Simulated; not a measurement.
SrAl4 (Strontium Aluminide):

```xyz
5
Lattice="-2.2212 2.2212 5.5418 2.2212 -2.2212 5.5418 2.2212 2.2212 -5.5418" Properties=species:S:1:pos:R:3 pbc="T T T"
Sr    0.0000    0.0000    0.0000
Al    0.0000    0.0000    6.6976
Al    0.0000    0.0000    4.3860
Al    2.2212    0.0000    2.7709
Al    0.0000    2.2212    2.7709
```

| Item | Value |
| --- | --- |
| Program | unnamed code |
| Task | single point |
| Functional | PBE |
| Potentials or basis | built-in PAW |
| Cutoff | 420 eV (not typed: the program's choice for these potentials) |
| k mesh | 9 × 9 × 9 |
| Occupations | fermi-dirac, width 0.05 eV |
| Spin | no spin polarisation |

On this cell: pressure 1.7 GPa; largest force 2.616 eV/Å; band gap on the k mesh none (metal or under the smearing width).

The same run follows on a disturbed copy (atoms moved at random, drawn with an rms of 0.05 Å):

```
Sr Al
1.0
    -2.22120    2.22120    5.54180
     2.22120   -2.22120    5.54180
     2.22120    2.22120   -5.54180
Sr Al
1 4
Direct
  0.98800 0.99319 0.98245
  0.60587 0.60516 0.00441
  0.39557 0.41008 0.01308
  0.23942 0.74987 0.49864
  0.73661 0.24045 0.47755
```

What does the disturbed cell give?

The energy (extrapolated to zero smearing) moves by +15.2 meV/atom; pressure 1.9 GPa; largest force 2.948 eV/Å; band gap on the k mesh none (metal or under the smearing width).

Forces in eV/Å, atoms in the order of the input:
```
Sr   0.217  0.185 -0.042
Al  -0.248 -0.193  2.719
Al  -0.174 -0.242 -2.933
Al   0.040  0.090  0.254
Al   0.165  0.159  0.002
```

Stress tensor (GPa, compression positive):
```
-0.32  0.06  0.06
 0.06  0.21 -0.04
 0.06 -0.04  5.96
```

Caveats: forces of over 1 eV/Å show positions far from the minimum, so gaps and moduli don't describe the material at rest (some runs).

Time and hardware: of two timed runs behind this (PBE single point; inputs of 5 atoms), the shorter needed 3 s of wall time and the longer 23 s, on 2 threads of Arm Neoverse V2. Launch command: `dft run input.yaml --threads 2 --pin off --max-ram 5120MiB --backend cpu --events-out ev --progress --plain --runs-dir out`. The hosts were shared, so the times are rough. The program was a development build.
